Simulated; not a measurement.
This was printed by a script on the program's Python interface, for a convergence test of the k-point mesh of MoIr, space group P-6m2. What did the script look like? Settings (first run): PBE, PAW, the default cutoff (420 eV here), 3×3×2 k-points, Fermi-Dirac smearing of 0.05 eV. The script varies spacing (1/A): 1.0, 0.6, 0.4, 0.3.

```xyz
2
Lattice="2.7921 0.0000 0.0000 -1.3960 2.4180 0.0000 0.0000 0.0000 4.4699" Properties=species:S:1:pos:R:3 pbc="T T T"
Mo    0.0000    0.0000    0.0000
Ir    0.0000    1.6120    2.2350
```

```console
$ python kconv_moir.py
DeckWarning: basis.ecutwfc = 420 eV, auto-derived from the records' recommended cutoffs: set by Mo (normal level)
spacing (1/A)   F/atom (eV)    iterations      k-points
         1.0   -8445.58628             8             6
         0.6   -8445.81014             6            10
         0.4   -8445.88421             6            24
         0.3   -8445.86724             6            36
1.0: +280.96 meV/atom
0.6: +57.10 meV/atom
0.4: -16.98 meV/atom
```
(Warnings from the package without file and line.)

One script that gives this output:

The script, `kconv_moir.py`:
```python
import dft as az

xtal = (
    az.Lattice.from_parameters(2.792053, 2.792053, 4.469925, alpha=90.0, beta=90.0, gamma=120.0)
    .atom("Mo", (0.0, 0.0, 0.0))
    .atom("Ir", (1 / 3, 2 / 3, 0.5))
)

calculation = xtal.calculation().functional("pbe").pseudopotentials("paw").occupations("Fermi-Dirac", width=0.05)

rows = []
for value in [1.0, 0.6, 0.4, 0.3]:
    rep = calculation.kpoints(spacing=value).run(threads=1, pin="off").report
    rows.append((value, rep["free_energy_ev"] / len(rep["lattice"]["sites"]), rep["n_iterations"], rep["n_kpoints"]))

print("spacing (1/A)   F/atom (eV)    iterations      k-points")
for row in rows:
    print(f"{str(row[0]):>12s}  {row[1]:12.5f}  {row[2]:12d}  {row[3]:12d}")

for row in rows[:-1]:
    shift = 1000 * (row[1] - rows[-1][1])
    print(f"{row[0]}: {shift:+.2f} meV/atom" + ("  (within 2 meV)" if abs(shift) < 2 else ""))
```

What to keep in mind:
- Spin-orbit coupling, which matters for elements this heavy, is left out.
- The structure comes from a database of computed cells and needn't be a stable or known phase.
- Shifts are counted from the finest mesh, which is itself no proven limit.
- Run time: 3.3 s on 1 thread of Intel(R) Xeon(R) 6975P-C (Granite Rapids), with other jobs on the host, peak memory 0.37 GiB.

(Lines on the test bed's own set-up are left out of the output.)
